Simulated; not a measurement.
Equation of state of Hf2Au

```
Hf Au
1.0
    -1.61545    1.61545    5.80285
     1.61545   -1.61545    5.80285
     1.61545    1.61545   -5.80285
Hf Au
2 1
Direct
  0.34000 0.34000 0.00000
  0.66000 0.66000 0.00000
  0.00000 0.00000 0.00000
```

The conventional cell has a = 3.231 Å, b = 3.231 Å, c = 11.606 Å, α = 90.00°, β = 90.00°, γ = 90.00°. Hf (atom 1) has 4 Au at 2.94 Å and 8 Hf at 3.10 to 3.23 Å as nearest neighbours. Au (atom 3) has 8 Hf at 2.94 Å and 4 Au at 3.23 Å as nearest neighbours.

The cell is COD entry 1510176, as deposited and not checked against the literature; nothing was relaxed.

Spin polarisation is left out, and whether a magnetic state lies lower isn't shown here.

No spin–orbit coupling, which matters for the heavy atoms here.

Methods: DFT, PBEsol, all-electron LAPW, scalar-relativistic; DFT, PBEsol, PAW with the program's default frozen-core files, scalar-relativistic.

For LAPW: a Γ-centred 14×14×14 k mesh, Fermi–Dirac smearing of 0.05 eV, basis error target 0.5 meV/atom, no spin polarisation. PAW takes a cutoff of 420 eV at this cell (files made with PBE, cores remade for this functional). The runs share mesh, smearing and spin set-up. Plane-wave (PAW) pressures include the program's estimate of the Pulay term.

The cell above is scaled evenly, with fractional coordinates and shape held.

| V/V(cell) | V (Å³/atom) | P, LAPW (GPa) | P, PAW (GPa) | free energy over the lowest listed, PAW (meV/atom) |
| --- | --- | --- | --- | --- |
| 0.9600 | 19.384 | 3.63 | 3.62 | 4.6 |
| 0.9900 | 19.990 | -1.04 | -1.05 | 0.0 |
| 1.0000 | 20.191 | -2.44 | -2.45 | 2.2 |
| 1.0200 | 20.595 | ? | ? | ? |
| 1.0600 | 21.403 | -9.43 | -9.44 | 48.6 |

(1) Fill in the row V/V(cell) = 1.0200.

(2) What do Birch–Murnaghan fits to the pressures give?

Answers

(1) P, LAPW (GPa) = -5.03, P, PAW (GPa) = -5.04, free energy over the lowest listed, PAW (meV/atom) = 11.7.

(2) LAPW: V0 = 19.85 Å³/atom, B0 = 147 GPa, B0′ = 4.3; PAW: V0 = 19.84 Å³/atom, B0 = 147 GPa, B0′ = 4.3.

Run times: 10 timed runs behind this (inputs of 3 atoms) took 27 s to 7 min of wall time each (median 3.5 min), on one thread of Arm Neoverse V2. Launch command: `dft run input.yaml --threads 1 --pin off --max-ram 4096MiB --backend cpu --events-out ev --progress --plain --runs-dir out`. The hosts were shared, and the program was a development build.
